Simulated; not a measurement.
**SiC: checking an input**

The cell (2 atoms) is SiC as a measured crystal structure (space group F-43m). Source: COD entry 1010995; the sample's temperature and pressure aren't taken into account, and it need not be the stable phase.

All numbers below come from a development build ahead of 0.2.0, DFT, PBE, PAW, plane waves, scalar-relativistic.

```yaml
crystal:
  lattice:
    - [0.0, 2.174, 2.174]
    - [2.174, 0.0, 2.174]
    - [2.174, 2.174, 0.0]
  atoms:
    - { symbol: Si, position: [0.0, 0.0, 0.0] }
    - { symbol: C, position: [0.75, 0.75, 0.75] }
hamiltonian:
  xc: pbe
  pseudopotentials: { kind: paw }
basis:
  ecutwfc: 420
kpoints:
  mp_grid: { grid: [12, 12, 12] }
scf:
  occupations: { method: fermi_dirac, width: 0.1 }
  lower_state_search: "off"
  mixing: { betta: 0.3 }
output:
  forces: true
  stress: true
```

Gaps of semilocal functionals run low against measured ones.

Command:
```sh
dft run input.yaml --threads 2 --pin off --max-ram 5120MiB --backend cpu --events-out ev --progress --plain --runs-dir out
```

Machine: 2 threads of Arm Neoverse V1 (shared host).

Question: Does the program run this input?

Answer: No, it refuses it: YAML parse error: error: line 19 column 13: unknown field `betta`, expected one of algorithm, preconditioner, beta, beta_mag, beta_mag_transverse, tau, ndim, q_tf, eps_inf, rho_ref, vacuum_switching, restart, globalisation, spin_hold, negative_modes [...]

Question: What has to change?

Answer: The fault: misspelt key scf.mixing.betta. The key is scf.mixing.beta. Without it the same cell converges in 6 iterations, with a gap of 1.35 eV on the k-mesh.
